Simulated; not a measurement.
Crystal: EuF2.

```xyz
3
Lattice="0.0000 2.8980 2.8980 2.8980 0.0000 2.8980 2.8980 2.8980 0.0000" Properties=species:S:1:pos:R:3 pbc="T T T"
Eu    0.0000    0.0000    0.0000
F     4.3470    4.3470    4.3470
F     1.4490    1.4490    1.4490
```

Base run:

- Program: an electronic-structure code
- Functional: PBEsol
- Potentials or basis: built-in PAW
- Cutoff: 420 eV
- Density cutoff: 1680 eV
- k mesh: 8 × 8 × 8
- Occupations: fermi-dirac, width 0.05 eV
- Spin: collinear spin, ferromagnetic start
- Starting moments: [7.0, 0.0, 0.0] μB
- Hubbard terms: Eu f U = 2 eV

Its results: band gap on the k mesh 0.42 eV, indirect (least direct gap 0.53 eV); pressure -0.7 GPa; net moment 7.00 μB per cell; site moments Eu +6.75; F -0.00 μB.

Question: The run is repeated on the same cell with these changes: hubbard terms from Eu f U = 2 eV to none; hubbard projectors from ortho-atomic (the default) to none. What comes out?

Answer: Band gap on the k mesh none (metal or under the smearing width); pressure -1.3 GPa; net moment 7.00 μB per cell; site moments Eu +6.71; F +0.00 μB.

The U term pushes filled and empty states of the shell apart.

Caveats: spin-orbit coupling is left out, which moves the levels of the heavy elements; a cell with one magnetic atom can't hold antiferromagnetic order, which such compounds often take; the PAW data sets come from PBE, with cores solved anew for the run's functional, which leaves a small shift of forces and pressure; the magnetic or orbital state may not be the lowest (some runs); without U or exact exchange the f levels are misplaced, which can close gaps and shift moments and volumes (some runs).

Not every run made on this cell is shown here.

Wall times with 3 atoms in the input: PBEsol+U band structure, 7.7 s on 2 threads of Intel Xeon Platinum 8488C (Sapphire Rapids); PBEsol band structure, 9.1 s on 2 threads of Arm Neoverse V1. Launch command: `dft run input.yaml --threads 2 --pin off --max-ram 5632MiB --backend cpu --events-out ev --progress --plain --runs-dir out`. Each time covers all that its run computed. The hosts were shared, and the program was a development build.
